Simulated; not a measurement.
Computed with DFT PBE, scalar-relativistic, plane waves, PAW. All cells share a 420 eV cutoff and Γ-centred k meshes spaced at most about 0.3 Å⁻¹ (about 0.25 or finer for metals, 2π included). No spin polarisation.

Each guess is relaxed in cell and atoms at zero pressure, on a coarse mesh first where it starts far from rest and then on a converged one. The steps can't lower the symmetry of the start, but it can rise. Energies are static (0 K, no zero-point motion).

Two unrelaxed guesses for InGaAs2:

A.

Space group P3m1 (No. 156). a = 3.512 Å, b = 3.512 Å, c = 8.773 Å, α = 90.00°, β = 90.00°, γ = 120.00°
| atom | site | symmetry | x | y | z |
| --- | --- | --- | --- | --- | --- |
| In | 1a | 3m. | 0.0000 | 0.0000 | 0.0819 |
| Ga | 1c | 3m. | 0.6667 | 0.3333 | 0.9182 |
| As | 1a | 3m. | 0.0000 | 0.0000 | 0.7784 |
| As | 1a | 3m. | 0.0000 | 0.0000 | 0.4991 |

B.

Space group P6mm (No. 183). a = 4.884 Å, b = 4.884 Å, c = 4.510 Å, α = 90.00°, β = 90.00°, γ = 120.00°
```tsv
atom	site	symmetry	x	y	z
In	1a	6mm	0.0000	0.0000	0.5811
Ga	1a	6mm	0.0000	0.0000	0.0925
As	2b	3m.	0.3333	0.6667	0.2795
```

Task: Where do they end, and which end is lower?

Result: A ends lower, by 26 meV/atom. A: P3m1 at 23.4 Å³/atom → P3m1 at 26.7 Å³/atom; B: P6mm at 23.3 Å³/atom → P6mm at 27.9 Å³/atom. Counting As atoms around Ga and In (those within 1.25 times the shortest such distance or 1.15 times the sum of covalent radii, 1.27 where that leaves under three; a plus sign parts nearer from farther groups; the shortest distance is added where it exceeds 1.18 times the sum of covalent radii), the end of A has In 1+1, Ga 3 and the end of B has In 6 from 3.2 Å, Ga 6 from 3.0 Å. The end of A holds As–As pairs (shortest 2.40 Å); in the end of B the shortest As–As distance is 2.72 Å, near bonding range too. End of A. Conventional cell: a = 3.769 Å, c = 8.668 Å. In is surrounded by 1 As at 2.91 Å, 3 Ga at 3.08 Å, 1 As at 3.35 Å and 6 In at 3.77 Å; Ga is surrounded by 3 As at 2.47 Å and 3 In at 3.08 Å; around As on its first site lie 1 As at 2.40 Å, 3 Ga at 2.47 Å and 1 In at 3.35 Å; 1 more site not described. End of B. Conventional cell: a = 4.715 Å, c = 5.794 Å. Around In lie 2 Ga at 2.83–2.97 Å and 6 As at 3.23 Å; Ga has 2 In at 2.83–2.97 Å and 6 As at 2.99 Å; As has 3 As at 2.72 Å, 3 Ga at 2.99 Å and 3 In at 3.23 Å.

Ends held by symmetry can be saddle points. Neither end is the lowest form computed: that has In and Ga ordered on zinc blende sites, space group P-4m2 (No. 115), is reached from a Materials Project cell and lies 0.53 eV/atom below the better end. Even the lowest of the cells shown lies +0.26 eV/atom against the elements. The k mesh leaves some 4 meV/atom of noise in the energy of each metallic cell. Some types were kept out of the candidates beforehand, so the set may lack a known form.
